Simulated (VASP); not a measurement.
GaP: relaxation of cell and atoms with PW91

GaP:

```
Ga P
1.0
     3.84172    0.00000    0.00000
    -1.92086    3.32703    0.00000
     0.00000    0.00000    6.33293
Ga P
2 2
Direct
  0.33333 0.66667 0.00005
  0.66667 0.33333 0.50005
  0.33333 0.66667 0.37395
  0.66667 0.33333 0.87395
```

Measurements of this composition are mostly on another form, of space group No. 216.

```json
{"Program": "VASP 6.6.1", "Task": "relaxation of cell and atoms", "Functional": "PW91", "Potentials or basis": "VASP PAW PBE potentials, release 64 (Ga_d, P)", "Cutoff": "600 eV", "k mesh": "8 × 8 × 4", "Occupations": "fermi-dirac, width 0.05 eV", "Spin": "no spin polarisation", "Further INCAR settings": "ALGO = Normal; EDIFF = 1e-06; IBRION = 2; EDIFFG = -0.01; NSW = 40; ISIF = 3"}
```

```
Relaxed volume                         : 20.85 Å³/atom
Relaxed cell                           : a = 3.880 Å, b = 3.880 Å, c = 6.396 Å, α = 90.00°, β = 90.00°, γ = 120.00°
Space group after relaxing (to 0.05 Å) : P6_3mc (No. 186)
Energy gained by relaxing              : 4.4 meV/atom
Ionic steps                            : 3
Pressure after relaxing                : 0.0 GPa
Largest force after relaxing           : 0.009 eV/Å
Band gap on the k mesh                 : 1.29 eV, direct
```

Forces on the atoms (eV/Å):
```
Ga   0.000  0.000 -0.009
Ga   0.000  0.000 -0.009
P    0.000  0.000  0.009
P    0.000  0.000  0.009
```

The path:
```csv
step,energy change (eV),largest force (eV/Å),pressure (GPa),volume (Å³)
1,0.0000,0.0033,2.34,80.94
2,-0.0143,0.0140,-0.89,84.45
3,-0.0176,0.0087,-0.05,83.39
```

Final structure:
```cif
data_structure
_symmetry_space_group_name_H-M 'P 1'
_symmetry_Int_Tables_number 1
_cell_length_a 3.8800
_cell_length_b 3.8800
_cell_length_c 6.3958
_cell_angle_alpha 90.000
_cell_angle_beta 90.000
_cell_angle_gamma 120.000
_cell_volume 83.39
loop_
_atom_site_label
_atom_site_type_symbol
_atom_site_fract_x
_atom_site_fract_y
_atom_site_fract_z
_atom_site_occupancy
Ga1 Ga 0.33333 0.66667 0.00007 1
Ga2 Ga 0.66667 0.33333 0.50007 1
P1 P 0.33333 0.66667 0.37393 1
P2 P 0.66667 0.33333 0.87393 1
```

Levels at points of the mesh, in eV from the valence-band top:
| k point | band 16 | band 17 | band 18 | band 19 | band 20 | band 21 |
| --- | --- | --- | --- | --- | --- | --- |
| (0.00, 0.00, 0.00) | -0.18 | 0.00 | 0.00 | 1.29 | 1.58 | 3.67 |
| (0.50, 0.00, 0.00) | -2.64 | -2.36 | -1.16 | 1.56 | 2.78 | 3.81 |
| (0.00, 0.00, 0.50) | -0.67 | -0.67 | -0.67 | 2.04 | 2.04 | 4.42 |
| (0.50, 0.00, 0.50) | -2.10 | -2.02 | -2.02 | 1.67 | 1.67 | 3.08 |

Run time: 2.1 min on 1 thread of Intel(R) Xeon(R) Platinum 8488C (Sapphire Rapids) (shared host), peak memory 0.26 GiB.

Caveat: the PAW data sets were made with another functional, which shifts forces and pressure a little. Expect the measured gap to be larger: semilocal functionals such as PW91 lack the derivative discontinuity.
